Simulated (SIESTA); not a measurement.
## SrTl in SIESTA: convergence with Tolerance

Input of the first run (Tolerance 0.1); the others differ in this setting and in those tied to it:

Contents of SrTl.fdf:

```
SystemName                      SrTl
SystemLabel                     SrTl
NumberOfSpecies                 2
NumberOfAtoms                   2
%block ChemicalSpeciesLabel
  1  81 Tl
  2  38 Sr
%endblock ChemicalSpeciesLabel

LatticeConstant                 1.0 Ang
%block LatticeVectors
     4.0320000000     0.0000000000     0.0000000000
     0.0000000000     4.0320000000     0.0000000000
     0.0000000000     0.0000000000     4.0320000000
%endblock LatticeVectors
AtomicCoordinatesFormat         Fractional
%block AtomicCoordinatesAndAtomicSpecies
     0.5105000000     0.4998050000     0.5052950000  1  Tl
     0.0042600000    -0.0040670000    -0.0116560000  2  Sr
%endblock AtomicCoordinatesAndAtomicSpecies

%block kgrid.MonkhorstPack
    5   0   0  0.0
    0   5   0  0.0
    0   0   5  0.0
%endblock kgrid.MonkhorstPack
XC.Functional                   GGA
XC.Authors                      PBEsol
PAO.BasisSize                   DZP
PAO.EnergyShift                 0.002 Ry
Mesh.Cutoff                     500 Ry
OccupationFunction              FD
ElectronicTemperature           0.05 eV
MaxSCFIterations                120
SCF.MustConverge                false
SCF.Mixer.Method                Pulay
SCF.Mixer.Weight                0.25
SCF.Mixer.History               8
SCF.DM.Tolerance                1.0e-01
SCF.H.Tolerance                 1.0e+00 eV
WriteForces                     true
Charge.Mulliken                 end
%block PAO.Basis
  Tl 4
  n=6 0 2
    6.858 0.000
  n=6 1 2
    9.500 0.000
  n=5 2 1
    4.696
  n=6 2 1
    9.500
  Sr 5
  n=4 0 1
    4.024
  n=5 0 2
    9.500 0.000
  n=4 1 1
    4.801
  n=5 1 1
    9.500
  n=4 2 1
    7.000
%endblock PAO.Basis
```

Potentials or basis: PseudoDojo 0.4 standard (PBEsol files), DZP (energy shift 0.002 Ry; d shell added on Sr).

Command:

```sh
$ siesta < SrTl.fdf > SrTl.out 2>&1
```

The cell isn't the ideal one: atoms moved at random, drawn with an rms of 0.05 Å.

Hardware: 1 thread of Arm Neoverse V2, with other jobs on the host.

```
Tolerance  energy less the tightest run, at zero smearing (meV/atom)  pressure (GPa)  largest force (eV/Å)  SCF cycles  CPU time (s)  peak memory (GiB)
      0.1                                                       0.61            0.35                 0.119           3            25               0.32
     0.01                                                       0.02            0.26                 0.117           5            31               0.32
    0.001                                                       0.00            0.28                 0.117           7            37               0.32
   0.0001                                                       0.00            0.28                 0.117           9            42               0.32
    1e-05                                                       0.00            0.28                 0.117          10            46               0.32
    1e-06                                                       0.00            0.28                 0.117          12            51               0.32
```

Against the tightest run, the energy stays within 1 meV/atom from 0.1 on; the pressure stays within 0.1 GPa from 0.1 on; the largest force stays within 0.005 eV/Å from 0.1 on. The tightest run that finished is the yardstick and may itself not be fully converged.

Caveat, for the tightest run too: semicore shells carry a single zeta, which can move pressures by several GPa and volumes by a few percent; the basis of atomic orbitals isn't converged, which shifts pressures, moduli and gaps. The run has no spin-orbit coupling, so splittings on Tl are missing.
